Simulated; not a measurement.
# MnO2, rutile type: two electronic states of one cell

Aim: solve MnO2, rutile type (a known structure type filled with other elements, at an estimated volume) from each of its saved states, at one geometry and mesh, and see which is lowest and how they differ.

Computed, not measured: unnamed code, DFT, PBE, with U_eff = 1.55 eV on Mn d, plane waves, PAW.

## 1. The cell

Symmetry: P4_2/mnm, No. 136, tetragonal system. Conventional cell: a = 4.507 Å, b = 4.507 Å, c = 2.963 Å, α = 90.00°, β = 90.00°, γ = 90.00°. Mn (site symmetry mmm) is surrounded by 6 O at 1.94 Å. O (site symmetry m2m) has 3 Mn at 1.94 Å as nearest neighbours.

Structure file:

```
CELL_PARAMETERS angstrom
4.50742 0.00000 0.00000
0.00000 4.50742 0.00000
0.00000 0.00000 2.96296
ATOMIC_POSITIONS crystal
Mn 0.00000 0.00000 0.00000
Mn 0.50000 0.50000 0.50000
O 0.30400 0.30400 0.00000
O 0.69600 0.69600 0.00000
O 0.80400 0.19600 0.50000
O 0.19600 0.80400 0.50000
```

The states: A, Mn1 up, Mn2 down (collinear spin); B, Mn1 up, Mn2 up (collinear spin). Each run reads its own saved solution as saved_state.

## 2. Run from state A

Contents of input.yaml:

```yaml
crystal:
  lattice:
    - [4.50742403, 0.0, 0.0]
    - [0.0, 4.50742403, 0.0]
    - [0.0, 0.0, 2.96296275]
  atoms:
    - { symbol: Mn, position: [0.0, 0.0, 0.0], spin: 4.5 }
    - { symbol: Mn, position: [0.5, 0.5, 0.5], spin: -4.5 }
    - { symbol: O, position: [0.304, 0.304, 0.0] }
    - { symbol: O, position: [0.696, 0.696, 0.0] }
    - { symbol: O, position: [0.804, 0.196, 0.5] }
    - { symbol: O, position: [0.196, 0.804, 0.5] }
kpoints:
  mp_grid: { grid: [5, 5, 8], shift: [0, 0, 0] }
  band_path:
    path:
      - [0.0, 0.0, 0.0]
      - [0.0, 0.5, 0.0]
      - [0.5, 0.5, 0.0]
      - [0.0, 0.0, 0.0]
      - [0.0, 0.0, 0.5]
      - [0.0, 0.5, 0.5]
      - [0.5, 0.5, 0.5]
      - [0.0, 0.0, 0.5]
      - [0.0, 0.5, 0.0]
      - [0.0, 0.5, 0.5]
      - [0.5, 0.5, 0.0]
    npoints: 6
magnetization:
  spin_polarized: true
scf:
  occupations: { method: fermi_dirac, width: 0.0701 }
  lower_state_search: "off"
  max_iter: 200
hamiltonian:
  pseudopotentials: { kind: paw }
  xc: pbe
  hubbard:
    sites: [{ species: Mn, l: d, u_eff: 1.55 }]
    projectors: all-electron-ortho-atomic
basis:
  ecutwfc: 420
  fft_grid_basis: typed
output:
  forces: true
  stress: true
  eigenvalues: true
  bader: true
  populations: true
  elf: true
  write_potential: true
  volumetric_format: npy
  dos:
    e_range: [-12, 8]
    de: 0.05
    projected: { site_lists: { Mn: [Mn], O: [O] } }
checkpoint:
  read: saved_state
```

## 4. State B: the run

input.yaml, as its differences from that of step 2:

```diff
@@ -7,3 +7,3 @@
     - { symbol: Mn, position: [0.0, 0.0, 0.0], spin: 4.5 }
-    - { symbol: Mn, position: [0.5, 0.5, 0.5], spin: -4.5 }
+    - { symbol: Mn, position: [0.5, 0.5, 0.5], spin: 4.5 }
     - { symbol: O, position: [0.304, 0.304, 0.0] }
@@ -14,16 +14,2 @@
   mp_grid: { grid: [5, 5, 8], shift: [0, 0, 0] }
-  band_path:
-    path:
-      - [0.0, 0.0, 0.0]
-      - [0.0, 0.5, 0.0]
-      - [0.5, 0.5, 0.0]
-      - [0.0, 0.0, 0.0]
-      - [0.0, 0.0, 0.5]
-      - [0.0, 0.5, 0.5]
-      - [0.5, 0.5, 0.5]
-      - [0.0, 0.0, 0.5]
-      - [0.0, 0.5, 0.0]
-      - [0.0, 0.5, 0.5]
-      - [0.5, 0.5, 0.0]
-    npoints: 6
 magnetization:
```

(Steps that only read results are left out.)

Q: Predict the outcome of this session. Wanted: for each run, free energy; largest site moment; size of the net moment; gap; pressure; largest force.

**Answer**, as computed:

| state | free energy (meV/atom) | largest site moment (μB) | size of the net moment (μB/cell) | gap (eV) | pressure (GPa) | largest force (eV/Å) | SCF cycles |
| --- | --- | --- | --- | --- | --- | --- | --- |
| A | 0.0 | 2.50 | 0.00 | narrow gap | -12.3 | 0.39 | 10 |
| B | 13.4 | 2.61 | 6.03 | metal | -10.1 | 0.41 | 10 |

What this shows: State A lies lowest, 13.4 meV per atom under state B. They differ in kind: A is a narrow gap, B is a metal. At the same volume their pressures differ by 2.2 GPa. Every run converged, so convergence alone does not show that a state is the lowest.

Caveats: the gap is not wide against the smearing.

**Sources of the measured values.**

X-ray diffraction gives the cell of the β phase, space group P4₂/mnm. Rietveld refinement of a hydrothermal powder made at 210 °C yields a = 4.4001 ± 0.0001 Å and c = 2.8739 ± 0.0001 Å [6]. A reference work lists 4.396 and 2.871 Å [4]. Another has 4.44 and 2.89 Å [5], an old pair that is too large, most clearly in a. A compiled molar volume of 16.61 cm³/mol [19] is within about 1% of the refined cell, whereas a compiled density of 5.03 g/cm³ for pyrolusite [11] is about 3% lower than that cell implies.

Diffraction on birnessite, a hydrated layered oxide containing alkali ions and both Mn(III) and Mn(IV), gives basal spacings of 7.14 Å with Na [10] and 7.02 Å with K [10]. Hausmannite, Mn₃O₄, occurred as a by-product [10]. These spacings describe neither the β phase nor an empty MnO₂ layer stack.

Thermochemical data come from reference works. The formation enthalpy at 298 K is −520.1 kJ/mol [7]; other compilations give −520.0 kJ/mol [8] and −124.29 kcal/mol [9], which is the same within rounding. The standard entropy at 298 K is listed as 53.0 [1] and 52.8 ± 0.1 J/(mol K) [2], and as 12.7 cal/(mol K) [3]. The heat capacity at 298 K is 54.4 [1] or 54.1 J/(mol K) [7]. The entropy includes spin disorder, worth up to R ln 4 (roughly 12 J/(mol K)) for Mn⁴⁺, which a phonon calculation on a magnetically ordered crystal omits.

Compiled Néel temperatures are 84 K [16], 90 K [15] and 94 K [17]. The usual value is about 92 K, and the lowest of the three is an older figure.

X-ray absorption at the Mn K edge of reference MnO₂ gives 6553.3 ± 0.5 eV when the edge is read at half the step height of the background function [12]. Another work reports an edge position E₀ of 6558.2 ± 0.5 eV [14]. Each places MnO₂ 3 eV above Mn₂O₃ [12][14], so the 4.9 eV between them probably reflects edge definition or energy calibration, and the chemical shift is the better quantity to compare. For the rutile form, a reference work puts feature C at 15.0 eV and maximum D at 25.0 eV relative to point A of the spectrum [13].

Photoelectron spectra of Na- and K-birnessite have their Mn 2p₃/₂ maximum at 642.0 ± 0.2 eV, with C 1s set at 284.6 eV, and broad shoulders about 1 eV to either side [10].

Infrared spectra of Na-birnessite powder show Mn–O lattice bands that include 418, 478, 512 and 634 cm⁻¹ [10]. They are not modes of the rutile cell.

Galvanostatic cycling of a commercial β-MnO₂ powder against lithium at C/10 shows a first discharge plateau at 2.6 V, with charging centred at 3.3 V [18]. Later cycles shift to 2.9 and 3.2 V, which the source ascribes to structural modification [18]. Given this hysteresis, the first plateau is not an equilibrium insertion voltage.

Sources

[1] a printed reference work, on standard thermochemical data of inorganic substances
[2] a printed reference work, on thermodynamic properties of minerals and nitrogen compounds
[3] a printed reference work, on thermodynamic properties of metal and nonmetal oxides
[4] a printed reference work, on rutile and cadmium iodide crystal structures
[5] a printed reference work, on lattice match of ice-nucleating crystalline substrates
[6] "Micromotors of MnO2 for the Recovery of Microplastics" (2024, doi:10.3390/mi15010141)
[7] a printed reference work, on thermodynamics of preparing low-valence vanadium oxides
[8] a printed reference work, on standard thermodynamic properties of inorganic substances
[9] a printed reference work, on standard thermochemical properties of inorganic compounds
[10] "Conditions for the formation of pure birnessite during the oxidation of Mn(II) cations in aqueous alkaline medium" (2022, arXiv:2206.11550)
[11] a printed reference work, on thermodynamic and physical properties of inorganic compounds
[12] "Structural and paramagnetic properties of dilute Ga1-xMnxN" (2009, arXiv:0912.4216)
[13] a printed reference work, on X-ray K absorption fine structure of oxides
[14] "Spinel–rock salt transformation in LiCoMnO4−δ" (2016, doi:10.1098/rspa.2014.0991)
[15] a printed reference work, on Néel temperatures of antiferromagnetic compounds
[16] a printed reference work, on antiferromagnetic substances and their Néel temperatures
[17] a printed reference work, on magnetic intermetallic compounds and ferromagnetic oxides
[18] "Scalable Composites Benefiting from Transition-Metal Oxides as Cathode Materials for Efficient Lithium-Sulfur Batteries" (2022, arXiv:2206.14569)
[19] a printed reference work, on High-pressure olivine to spinel transformations in oxides

Time and hardware: of two timed runs behind this (inputs of 6 atoms), the shorter took 47 s of wall time and the longer 63 s, on one thread (processor not recorded). The program was a development build.
